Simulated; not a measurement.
**InHg: how the settings move a single-point run**

Aim: see which settings change the result for InHg, by how much, and at what cost.

Computed with an electronic-structure code (reference: DFT, r2SCAN, all-electron LAPW, scalar-relativistic, unless a step's input says otherwise).

3 further runs of the same task are left out: 3 that didn't finish.

## (1) The system as given

The structure is trigonal, space group R3m (No. 160). The conventional cell has a = 3.652 Å, b = 3.652 Å, c = 13.328 Å, α = 90.00°, β = 90.00°, γ = 120.00°. In (site symmetry 3m) has 6 Hg at 3.03 to 3.10 Å as nearest neighbours. Around Hg (site symmetry 3m) lie 6 In at 3.03 to 3.10 Å.

Coordinates:

```cif
data_structure
_symmetry_space_group_name_H-M 'P 1'
_symmetry_Int_Tables_number 1
_cell_length_a 4.9175
_cell_length_b 4.9175
_cell_length_c 4.9175
_cell_angle_alpha 43.590
_cell_angle_beta 43.590
_cell_angle_gamma 43.590
_cell_volume 51.30
loop_
_atom_site_label
_atom_site_type_symbol
_atom_site_fract_x
_atom_site_fract_y
_atom_site_fract_z
_atom_site_occupancy
In1 In 0.50375 0.50375 0.50375 1
Hg1 Hg 0.00000 0.00000 0.00000 1
```

## (2) Reference

input.yaml

```yaml
crystal:
  lattice:
    - [1.8257935253, 1.0541223833, 4.4425969512]
    - [-1.8257935253, 1.0541223833, 4.4425969512]
    - [0.0, -2.1082447666, 4.4425969512]
  atoms:
    - { symbol: In, position: [0.5037515595, 0.5037515595, 0.5037515595] }
    - { symbol: Hg, position: [0.0, 0.0, 0.0] }
kpoints:
  mp_grid: { grid: [12, 12, 12] }
scf:
  occupations: { method: fermi_dirac, width: 0.05 }
hamiltonian:
  xc: r2scan
  pseudopotentials: { kind: all_electron, lapw: { basis_error: 0.001 } }
output:
  forces: true
  stress: true
  eigenvalues: true
```

Run with:

```
$ dft run input.yaml --threads 1 --pin off --max-ram 2048MiB --backend cpu --events-out ev --progress --plain --runs-dir out
```

The main lines of its log:

```text
[...]
Basis set: ecut = 218.2470025835424 eV, 395 PW (Γ), FFT grids on a1−a3, a2−a3, a3, exchange–correlation at level 3
[...]
k-points: 189 of 1728 (time reversal used)
[...]
SCF iter   1: F=—  HF=-693961.036545 eV  |F-HF|=—  |Δ(HF+E_count)|=         —  Δρ=9.48e-3  dr2=6.63e-2  dr2_τ=1.21e0  ethr=1.20e-4  ⟨swp⟩=3.0  Hψ=40483  notcnv=0
preconditioner: auto → LDOS  [metal: Δε(μ)=0.033 eV  Ē_g=15.493 eV  σ=0.050 eV  W_gap=0.17  n_scr=20 (ndim 8)  ℏωp=25.9 eV  f_vac=0.035  D(μ)=0.84/eV (n_scr^D=2)  β→1.0]
[...]
SCF iter   2: F=—  HF=-693961.075441 eV  |F-HF|=—  |Δ(HF+E_count)|=   3.89e-2  Δρ=1.89e-3  dr2=2.16e-3  dr2_τ=1.46e0  ethr=3.92e-6  ⟨swp⟩=2.0  Hψ=33177  notcnv=0
[...]
SCF iter   7: F=—  HF=-693961.025135 eV  |F-HF|=—  |Δ(HF+E_count)|=   7.28e-6  Δρ=2.51e-5  dr2=2.80e-7  dr2_τ=6.51e-7  ethr=3.29e-9  ⟨swp⟩=3.0  Hψ=20062  notcnv=0
SCF iter   8: F=-693961.025136 eV  HF=-693961.025136 eV  |F-HF|=1.84e-8  |Δ(HF+E_count)|=   1.32e-6  Δρ=4.50e-6  dr2=1.18e-8  dr2_τ=3.01e-8  ethr=5.09e-10  ⟨swp⟩=3.0  Hψ=20287  notcnv=0
[...]
SCF converged after 8 iterations
Free energy (F): -693961.025136 eV
[...]
E sigma→0 (E₀):  -693961.021235 eV
[...]
Fermi energy:    15.142922 eV
[...]
  P = ⅓ Tr σ = 0.0290 GPa (0.290 kbar)
[...]
```

It took 1.9 min on 1 thread, shared host.

## (3) Changed: n_extra_bands 32, dispersion d3bj, xc_grid 3

Edit input.yaml of step 2 so:

```diff
@@ -12,2 +12,3 @@
   occupations: { method: fermi_dirac, width: 0.05 }
+  n_extra_bands: 32
 hamiltonian:
@@ -15,2 +16,3 @@
   pseudopotentials: { kind: all_electron, lapw: { basis_error: 0.001 } }
+  dispersion: d3bj
 output:
@@ -19 +21,3 @@
   eigenvalues: true
+basis:
+  xc_grid: 3
```

Run with:

```
$ dft run input.yaml --threads 1 --pin off --max-ram 2048MiB --backend cpu --events-out ev --progress --plain --runs-dir out
```

What it wrote, cut to the lines that bear on the results:

```text
Warning: the engine holds no damping parameters fitted to this dispersion correction and functional, so the run takes those fitted to r2scan beside the three-body term, which d3bj leaves out (hamiltonian.dispersion, under Limitations)
LAPW: plane waves up to 7.569 Å⁻¹, error target 1.0e-3 eV per atom; small_component_spin mean_spin; In in spheres of 1.501 Å, 21 of its electrons in bands, Dirac shells []; Hg in spheres of 1.525 Å, 34 of its electrons in bands, Dirac shells []
scf.n_extra_bands = 32 over 28 filled bands (N_el = 55.0): the run solves 60 bands
[...]
Pseudopotentials: kind: all_electron
Pseudopotential: In, LAPW, valence charge 21, Koelling and Harmon's equation, gaussian nucleus
Pseudopotential: Hg, LAPW, valence charge 34, Koelling and Harmon's equation, gaussian nucleus
Functional definition: r2SCAN
[...]
Crystal: 2 atoms, lattice volume = 51.302 Å³
Basis set: ecut = 218.2470025835424 eV, 395 PW (Γ), FFT grids on a1−a3, a2−a3, a3, exchange–correlation at level 3
Bands: 60, of which v1, the nominal top of the filled ones, is band 28 counted from 1 (27 counted from 0)
Symmetry: 6 space group operations
Space group: R3m (ITA 160), of the structure as read, at distance tolerance 3.7e-5 Å
k-points: 189 of 1728 (time reversal used)
[...]
SCF iter   1: F=—  HF=-693961.392538 eV  |F-HF|=—  |Δ(HF+E_count)|=         —  Δρ=9.48e-3  dr2=6.63e-2  dr2_τ=1.21e0  ethr=1.20e-4  ⟨swp⟩=3.1  Hψ=73534  notcnv=0
[...]
the basis was enlarged: its passes take 1.4 MiB over the memory plan, 1 of 1 planned eigensolver slots
[...]
SCF iter   8: F=-693961.381116 eV  HF=-693961.381116 eV  |F-HF|=1.73e-8  |Δ(HF+E_count)|=   1.32e-6  Δρ=4.58e-6  dr2=1.27e-8  dr2_τ=3.10e-8  ethr=5.11e-10  ⟨swp⟩=3.0  Hψ=29882  notcnv=0
[...]
SCF converged after 8 iterations
Free energy (F): -693961.381116 eV
[...]
E sigma→0 (E₀):  -693961.377214 eV
Entropy (-TS):   -0.007804 eV (-3.902 meV/atom)
Fermi energy:    15.142901 eV
[...]
--- Forces (eV/Å), atoms counted from 1 ---
  atom   1  In     0.00000000    -0.00000000    -0.19267629
  atom   2  Hg     0.00000000     0.00000000     0.19265921
[...]
--- Stress (GPa, compression-positive) ---
       -0.858483       0.000000       0.000000
        0.000000      -0.858483      -0.000000
        0.000000      -0.000000      -1.621572
  P = ⅓ Tr σ = -1.1128 GPa (-11.128 kbar)
--- Band table (eV; the first three rows and the last of 189) ---
[...]
```

Wall time 4 min (1 thread, shared host).

The energy moves by -178.0 meV/atom, nearly all of it the dispersion term itself (-178.0 meV/atom); that offset belongs to the model and is no gain or loss of stability; the pressure goes from 0.0 to -1.1 GPa. The damping parameters are borrowed, as the log notes.

## (4) All runs together

| run | ending | energy change | pressure (GPa) | gap (eV) | force (eV/Å) | cycles | time |
| --- | --- | --- | --- | --- | --- | --- | --- |
| reference | converged | 0 | 0.0 | 0.00 | 0.19 | 8 | 1.9 min |
| 1: n_extra_bands 32, dispersion d3bj, xc_grid 3 | converged | -178.0 meV/atom (offset of the dispersion model) | -1.1 | 0.00 | 0.19 | 8 | 4 min |

Residual by cycle in the longest SCF loop of each run; runs are numbered as in the table. The quantity is the density residual dr2, in eV.

| cycle | reference | run 1 |
| --- | --- | --- |
| 1 | 0.0663 | 0.0663 |
| 2 | 0.00216 | 0.00217 |
| 3 | 0.00213 | 0.00213 |
| 4 | 2.8e-4 | 2.8e-4 |
| 5 | 2.5e-5 | 2.5e-5 |
| 6 | 1.8e-6 | 1.8e-6 |
| 7 | 2.8e-7 | 2.8e-7 |
| 8 | 1.2e-8 | 1.3e-8 |

The energy moves by -178.0 meV/atom, nearly all of it the dispersion term itself (-178.0 meV/atom); that offset belongs to the model and is no gain or loss of stability; the pressure goes from 0.0 to -1.1 GPa. The damping parameters are borrowed, as the log notes.
